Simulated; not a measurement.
Before relaxation, S put near a bridge P-P site (P, Cmce (No. 64), (0 0 1) face):

```
P S
1.0
     6.64505    0.00000    0.00000
    -1.66126    5.09576    0.00000
     0.00000    0.00000   26.73451
P S
16 1
Direct
  0.44681 0.78724 0.31794
  0.94681 0.78724 0.31794
  0.19681 0.78724 0.37346
  0.69681 0.78724 0.37346
  0.30319 0.21276 0.39587
  0.80319 0.21276 0.39587
  0.05319 0.21276 0.45139
  0.55319 0.21276 0.45139
  0.44356 0.77389 0.46083
  0.94356 0.77389 0.46083
  0.17821 0.71234 0.51538
  0.67821 0.71234 0.51538
  0.28193 0.12603 0.54457
  0.78193 0.12603 0.54457
  0.04485 0.17773 0.59525
  0.54485 0.17773 0.59525
  0.30560 0.18460 0.64762
```

Theory: DFT PBE+D3(BJ), scalar-relativistic, plane waves, PAW. Plane waves to 420 eV, a k mesh through Γ of 5×6×1 on the computed 17-atom cell and Gaussian smearing (0.10 eV); no spin polarisation. A dipole correction removes the field between periodic images along c.

Atoms 1, 2, 3, 4, 5, 6, 7, 8 (counted from 1) are held. The cell is fixed. Force threshold 0.02 eV/Å.

Q: Where does it end?

A: The energy falls by 1.771 eV in 14 steps, to:

```xyz
17
Lattice="6.6450 0.0000 0.0000 -1.6613 5.0958 0.0000 0.0000 0.0000 26.7345" Properties=species:S:1:pos:R:3 pbc="T T T"
P     1.6613    4.0116    8.5000
P     4.9838    4.0116    8.5000
P     0.0000    4.0116    9.9842
P     3.3225    4.0116    9.9842
P     1.6613    1.0842   10.5834
P     4.9838    1.0842   10.5834
P     0.0000    1.0842   12.0676
P     3.3225    1.0842   12.0676
P     1.6476    3.9877   12.4841
P     5.0047    3.9894   12.4840
P     0.0059    3.8584   13.9866
P     3.3252    3.6079   13.9266
P     1.6612    0.9830   14.4761
P     4.9941    0.4516   15.0033
P     0.2096    0.9090   16.2086
P     3.1234    0.9155   16.1986
S     0.0187    4.5851   17.1277
```

The end is the local minimum or symmetric point that this start leads to. The slab is only 7.7 Å thick, so the energy isn't converged with thickness.

Cost: 1 run of about 12 core-minutes, on Intel Xeon 6975P-C (Granite Rapids) (shared hosts).